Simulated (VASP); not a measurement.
Crystal: TaP.

```
Ta P
1.0
    -1.66250    1.66250    5.70070
     1.66250   -1.66250    5.70070
     1.66250    1.66250   -5.70070
Ta P
2 2
Direct
  0.74958 0.24958 0.50000
  0.99958 0.99958 0.00000
  0.16642 0.66642 0.50000
  0.41642 0.41642 0.00000
```

The cell is a database's computed one.

- Program: VASP 6.6.1
- Task: relaxation of cell and atoms
- Functional: PBEsol
- Potentials or basis: VASP PAW PBE potentials, release 64 (Ta_pv, P)
- Cutoff: 600 eV
- k mesh: 16 × 16 × 16
- Occupations: methfessel-paxton, width 0.1 eV
- Spin: no spin polarisation

At the start: pressure -3.9 GPa; volume 15.76 Å³/atom.

How do energy, volume and symmetry change on relaxing?

Over 8 steps the energy falls by 3.7 meV/atom and the volume is 15.47 Å³/atom (-1.8 %); space group I4_1md (No. 109, to 0.05 Å).

The path:
```
step  energy change (eV)  largest force (eV/Å)  pressure (GPa)  volume (Å³)
   1              0.0000                0.0124           -3.85        63.02
   2              0.0457                0.0471            8.88        59.63
   3             -0.0141                0.0222            0.01        61.89
   4             -0.0141                0.0224            0.06        61.87
   5             -0.0149                0.0286            0.05        61.85
   6             -0.0149                0.0295            0.04        61.85
   7             -0.0149                0.0302            0.04        61.84
   8             -0.0150                0.0093           -0.07        61.87
```

Final structure:
```yaml
crystal:
  lattice:
    - [-1.65612, 1.65612, 5.63973]
    - [1.65612, -1.65612, 5.63973]
    - [1.65612, 1.65612, -5.63973]
  atoms:
    - { symbol: Ta, position: [0.74932, 0.24932, 0.50000] }
    - { symbol: Ta, position: [0.99932, 0.99932, 0.00000] }
    - { symbol: P, position: [0.16668, 0.66668, 0.50000] }
    - { symbol: P, position: [0.41668, 0.41668, 0.00000] }
```

Caveat: the PAW data sets were made with another functional, which shifts forces and pressure a little.

Cost: the PBEsol cell relaxation behind this (4 atoms in its input) took 20 min on 4 MPI ranks of Intel Xeon Platinum 8259CL (Skylake/Cascade Lake). Launch command: `mpirun -np 4 vasp_std > vasp.out`. The host was shared with other jobs, which can slow a run.
